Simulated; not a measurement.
The system is CuPd.

```
Pd Cu
1.0
     1.51733   -2.19697    0.00000
     1.51733    2.19697    0.00000
     0.00000    0.00000    4.18800
Pd Cu
1 1
Cartesian
  1.5173 0.0000 2.0940
  0.0000 0.0000 0.0000
```

The cell comes from a database or a generator and needn't be the stable form of this composition.

Below is the output of the program for this cell. Logs are shortened: lines on timing, memory, paths and dates and some standing lists are left out, and cuts for length are marked.

```text
Warning: RAYON_NUM_THREADS=2 ignored (pool sized by the plan → 2); use --threads N
scf.n_extra_bands = 6 over 37 filled bands (N_el = 37.0): the run solves 43 bands
Engine: dft, x86_64-unknown-linux-gnu
Pseudopotentials: kind: paw_fr
Pseudopotential: Pd, paw_fr, valence charge 18, recommended cutoff 420 eV (normal), Pd.paw#standard-fr
Pseudopotential: Cu, paw_fr, valence charge 19, recommended cutoff 420 eV (normal), Cu.paw#standard-fr
Functional definition: PBEsol
  exchange = pbesol_x
  correlation = pbesol_c
non-collinear run that drives no moment, with spin-orbit: no starting moment large enough to seed its density (crystal.atoms[].spin), no starting occupations that ask for one, no magnetisation constraint and no magnetic field, so the semilocal B_xc is pinned to zero
Crystal: 2 atoms, lattice volume = 27.922 Å³
Basis set: ecut = 420 eV, 543 PW (Γ), exchange–correlation on 36×36×60 points (8 copies of the dense FFT grid, shifted against one another)
Bands: 43, of which v1, the nominal top of the filled ones, is band 37 counted from 1 (36 counted from 0)
Symmetry: 8 space group operations + 8 with time reversal
Magnetic group: BNS 65.482 (UNI 580), of the structure as read, at distance tolerance 3.0e-5 Å
k-points: 144 of 847
Projection manifold: j_resolved (fully-relativistic pseudo-atomic orbitals)
Non-local potential: Pd, projectors of the file, l = 0: 2, l = 1: 4, l = 2: 4, l = 3: 2
Non-local potential: Cu, projectors of the file, l = 0: 3, l = 1: 4, l = 2: 6, l = 3: 2
PAW form: soft (Blöchl's): semilocal exchange-correlation on the pseudo side does not see the compensation charge
[... 25 lines left out ...]
  site 1: m = (+0.0000, +0.0000, +0.0000) μB, |m| = 0.0000 μB  (R = 1.07 Å)
Free energy (F): -13497.799268 eV
Harris-Foulkes:  -13497.799268 eV  (|F-HF|=7.99e-10)
Internal energy: -13497.789100 eV  (E = F + TS)
E sigma→0 (E₀):  -13497.794184 eV
Entropy (-TS):   -0.010168 eV (-5.084 meV/atom)
Fermi energy:    16.939878 eV
--- Per-component energies (eV) ---
  E_band       = -526.051339
  E_kinetic    = 812.977629
  E_local      = -6037.899134  (includes V_loc(G=0)·N_el)
  E_nonlocal   = 612.609369
  E_hartree    = 2597.885920
  E_xc         = -255.638080
  E_vxc        = -325.135498  (∫ρ·V_xc dr)
  E_paw        = -5315.888923  (= ΣΔE_a)
  E_vpaw       = -784.379091  (= ΣTr[D̂ρ^β])
  E_aug_tail   = 0.000465  (compensation charges beyond the density's cutoff)
  E_ewald      = -5912.348195
  E_core_change = 0.511849  (= ΣΔE_core)
  E_smearing   = -0.010168  (= −TS)
  E_closure    = -0.000000  (closes the sum)
  Σ components = -13497.799268   (vs F -13497.799268, Δ=0.00e0)
--- Forces (eV/Å), atoms counted from 1 ---
  atom   1  Pd     0.00000000     0.00000000     0.00000000
  atom   2  Cu     0.00000000     0.00000000     0.00000000
  max |Σ_I F_I| component: 2.58e-26 eV/Å
--- Stress (GPa, compression-positive) ---
       -8.391147       0.000000      -0.000000
        0.000000      -8.823014       0.000000
       -0.000000       0.000000      -8.081600
  P = ⅓ Tr σ = -8.4319 GPa (-84.319 kbar)
--- Band table (eV; the first three rows and the last of 144) ---
  k-point 0: bands = ["-94.5220", "-94.5220", "-66.9157", "-66.9157", "-53.8042", "-53.8042", "-51.2215", "-51.2215", "-51.1885", "-51.1885", "-35.6854", "-35.6854", "-31.2175", "-31.2175", "-31.1141", "-31.1141", "9.2250", "9.2250", "12.1807", "12.1807", "13.2941", "13.2941", "14.2421", "14.2421", "14.4377", "14.4377", "14.7308", "14.7308", "15.4915", "15.4915", "15.5481", "15.5481", "15.9728", "15.9728", "16.2772", "16.2772", "16.9789", "16.9789", "17.9707", "17.9707", "23.6771", "23.6771", "32.2986"]
  k-point 1: bands = ["-94.5220", "-94.5220", "-66.9157", "-66.9157", "-53.8042", "-53.8042", "-51.2214", "-51.2214", "-51.1885", "-51.1885", "-35.6855", "-35.6855", "-31.2179", "-31.2179", "-31.1141", "-31.1141", "9.4262", "9.4262", "12.1909", "12.1909", "13.3235", "13.3235", "14.3337", "14.3337", "14.4589", "14.4589", "14.7029", "14.7029", "15.4616", "15.4616", "15.5338", "15.5338", "15.9115", "15.9115", "16.2602", "16.2602", "16.8136", "16.8136", "17.1155", "17.1155", "24.8737", "24.8737", "32.5260"]
  k-point 2: bands = ["-94.5220", "-94.5220", "-66.9157", "-66.9157", "-53.8042", "-53.8042", "-51.2213", "-51.2213", "-51.1885", "-51.1885", "-35.6858", "-35.6858", "-31.2187", "-31.2187", "-31.1142", "-31.1142", "10.0059", "10.0059", "12.1347", "12.1347", "13.3960", "13.3960", "14.4560", "14.4560", "14.5352", "14.5352", "14.7371", "14.7371", "15.3331", "15.3331", "15.4978", "15.4978", "15.6676", "15.6676", "15.7849", "15.7849", "16.2335", "16.2335", "16.4342", "16.4342", "27.3700", "27.3700", "33.1800"]
  k-point 143: bands = ["-94.5172", "-94.5172", "-66.8618", "-66.8618", "-53.8204", "-53.8204", "-51.2285", "-51.2285", "-51.2199", "-51.2199", "-35.8171", "-35.8171", "-31.4220", "-31.4220", "-31.2511", "-31.2511", "12.3119", "12.3119", "12.8445", "12.8445", "13.7737", "13.7737", "14.2022", "14.2022", "14.4293", "14.4293", "15.1056", "15.1056", "15.2352", "15.2352", "15.6574", "15.6574", "15.9380", "15.9380", "17.3642", "17.3642", "19.9891", "19.9891", "21.2709", "21.2709", "22.9678", "22.9678", "25.5434"]
```

Q: What input gives this log?

A: Band structure with PBEsol, spin-orbit coupling, no magnetisation. The files as run (others can give the same):

input.yaml
```yaml
crystal:
  lattice:
    - [1.517327, -2.19697, 0.0]
    - [1.517327, 2.19697, 0.0]
    - [0.0, 0.0, 4.187999]
  atoms:
    - { symbol: Pd, position: [0.5, 0.5, 0.5] }
    - { symbol: Cu, position: [0.0, 0.0, 0.0] }
hamiltonian:
  xc: pbesol
  pseudopotentials: { kind: paw_fr }
magnetization:
  noncollinear: true
  spin_orbit: true
kpoints:
  mp_grid: { grid: [11, 11, 7] }
  band_path:
    path:
      - [[0.0, 0.0, 0.0], [0.3692477319, 0.3692477319, 0.0], [0.0, 0.5, 0.0], [0.0, 0.5, 0.5], [0.3692477319, 0.3692477319, 0.5], [0.0, 0.0, 0.5], [0.0, 0.0, 0.0], [-0.5, 0.5, 0.0], [-0.3692477319, 0.6307522681, 0.0], [-0.3692477319, 0.6307522681, 0.5], [-0.5, 0.5, 0.5], [-0.5, 0.5, 0.0]]
      - [[0.0, 0.0, 0.5], [-0.5, 0.5, 0.5]]
    npoints: 14
scf:
  occupations: { method: fermi_dirac, width: 0.05 }
  n_extra_bands: 6
output:
  forces: true
  stress: true
  eigenvalues: true
  fatbands: false
```

Potentials or basis: built-in PAW.
Launch:
```bash
$ dft run input.yaml --threads 2 --pin off --max-ram 5632MiB --backend cpu --events-out ev --progress --plain --runs-dir out
```

Caveat: the PAW data sets come from PBE, with cores solved anew for the run's functional, which leaves a small shift of forces and pressure.

Cost: a run of the PBEsol band structure with spin-orbit coupling behind this (2 atoms in its input) took 52 s on 2 threads of Arm Neoverse V1, with a peak memory of 0.62 GiB. The host was shared with other jobs. The program was a development build.
